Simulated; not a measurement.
Ti in its lowest state found on the top face of a (010) slab of TiAl2 (Cmmm (No. 65)), 4 planes, outer planes Al (top) and Al (bottom); 1 a cell of 15.76 Å², its atoms last:

```
CELL_PARAMETERS angstrom
3.93327 0.00000 0.00000
0.00000 4.00775 0.00000
0.00000 0.00000 25.07474
ATOMIC_POSITIONS crystal
Al 0.50000 0.00000 0.33899
Al 0.00000 0.50000 0.33899
Ti 0.00000 0.00000 0.41458
Al 0.50000 0.50000 0.42277
Al 0.99964 0.50013 0.49832
Ti 0.49951 0.00013 0.50566
Al 0.99941 0.00045 0.58299
Al 0.49939 0.50030 0.58333
Ti 0.49937 0.00038 0.65391
```

The calculation used DFT PBE, scalar-relativistic, plane waves, PAW. Plane waves to 420 eV, a k mesh through Γ of 7×7×1 on the computed 9-atom cell and Gaussian smearing (0.10 eV); collinear spin from starting moments 0 0 0 0 0 0 0 0 2 μB. The cell repeats along c with a dipole correction in the vacuum.

The clean top face has a work function of 4.34 eV. Adsorption changes the slab's dipole along +c by Δp = +0.1244 e·Å a cell (+0.60 D an adsorbate).

Problem. What change of work function does the Helmholtz equation give?

Solution. A sheet of dipoles makes a step in an electron's potential energy of −e·Δp/(ε0·A), and e/ε0 = 180.95 eV·Å for Δp in e·Å: −180.95 × (0.1244)/15.76 = -1.43 eV. This is the change of φ(top) − φ(bottom). If the bottom face is unmoved, φ(top) becomes 2.92 eV.

Problem. How does that compare with the calculation?

Solution. φ(top) changes by -1.36 eV and φ(bottom) by +0.07 eV, so their difference changes by -1.43 eV. The slab is thin enough for the adsorbate to shift the Fermi level against the bottom face too.

Problem. What does the sign say about the electrons?

Solution. The change of dipole points out of the surface, so the work function falls. Electrons move towards the slab, or their spill-out is pushed back. Δp also holds the adsorbate's own dipole and the moves of the surface atoms, so it isn't a charge transfer alone.

Wall time of the runs, where recorded: PBE relaxation (4 runs, 8 to 9 atoms), 13 s to 5.8 min each on 1 to 2 threads; PBE cell relaxation (6 atoms), 4.3 min on one thread; PBE single point, 5.4 min on one thread. They ran on Intel Xeon 6975P-C (Granite Rapids) or Intel Xeon at 2.5 GHz (Skylake/Cascade Lake), where recorded. Each time covers all that its run computed. Some hosts were shared, so the times are rough. The program was a development build.
